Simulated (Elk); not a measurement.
## Mn L2,3-edge absorption of MnSe

```xyz
2
Lattice="0.0000 2.9605 2.9605 2.9605 0.0000 2.9605 2.9605 2.9605 0.0000" Properties=species:S:1:pos:R:3 pbc="T T T"
Mn    0.0000    0.0000    0.0000
Se    4.4408    4.4408    4.4408
```

Atom numbers follow the list: Mn1, Se2.

Structure from Materials Project entry mp-2293 (possibly hypothetical), not relaxed further.

Runs of this kind can end on a higher state of the open shell or of the magnetic order, so this needn't be the ground state of the method.

The calculation used DFT, PBE, all-electron APW+lo, Dirac cores, scalar-relativistic bands with second-variational spin-orbit coupling in Elk 11.2.3 with local patches.

Settings: a Γ-centred 8×8×8 k mesh, Fermi–Dirac smearing of 0.272 eV, R·Kmax = 8 on the mean sphere radius, lmax = 10, spin-polarised from start moments Mn1 up, magnetisation along z, ending with a spin moment of 4.68 μB in the cell; no run of a second program bears this one out, and levels, gaps and moments can depend on Elk's basis and start; second-variational spin–orbit splittings of p shells run somewhat low.

The Mn 2p shell is put among the bands by a local orbital, and Im ε is summed over dipole transitions between independent particles: no core hole and no many-body shifts, Lorentzian width 0.27 eV, then smoothed by a Gaussian of σ = 0.45 eV. The mean is that of the xx, yy and zz components. Energies count from the threshold (the core level to the lowest empty state), 619 eV on the Kohn–Sham scale; measured edges lie higher. Transitions from the deeper spin–orbit partner start 10.8 eV higher, and overlap the range shown. Heights depend on the basis, and the smearing of the occupations adds weight just under the threshold. Peak positions grow less certain, by 1 to 2 eV, past some 12 eV over an onset, and fine ripples come from the finite k mesh.

Question: Where do the distinct peaks (prominence of 5 units or more within the range shown) of the orientation-averaged spectrum lie (height, with the largest as 100)?

Answer: 1.6 eV (100), 12.3 eV (47).

Question: Tabulate the spectrum, scaled to 100 at the maximum of the mean.

Answer: 
| E − threshold (eV) | mean | E ∥ x | E ∥ y | E ∥ z |
| --- | --- | --- | --- | --- |
| -1.4 | 3 | 3 | 3 | 3 |
| -0.4 | 10 | 10 | 10 | 10 |
| 0.5 | 47 | 48 | 48 | 44 |
| 1.4 | 98 | 95 | 95 | 104 |
| 2.4 | 74 | 74 | 74 | 73 |
| 3.3 | 26 | 26 | 26 | 25 |
| 4.3 | 11 | 11 | 11 | 11 |
| 5.2 | 11 | 11 | 11 | 11 |
| 6.1 | 12 | 12 | 12 | 12 |
| 7.1 | 12 | 12 | 12 | 12 |
| 8.0 | 10 | 10 | 10 | 10 |
| 9.0 | 9 | 9 | 9 | 9 |
| 9.9 | 11 | 11 | 11 | 10 |
| 10.8 | 20 | 20 | 20 | 18 |
| 11.8 | 43 | 44 | 44 | 40 |
| 12.7 | 42 | 40 | 40 | 46 |
| 13.7 | 23 | 23 | 23 | 22 |
| 14.6 | 13 | 13 | 13 | 13 |
| 15.6 | 12 | 12 | 12 | 11 |
| 16.5 | 12 | 12 | 12 | 12 |
| 17.4 | 11 | 12 | 12 | 11 |

Run time: the Elk run behind this (2 atoms in its input) took 11 min of wall time on one thread of Arm Neoverse V1. The command was `OMP_NUM_THREADS=1 elk`. The host was shared with other jobs, which can slow a run.
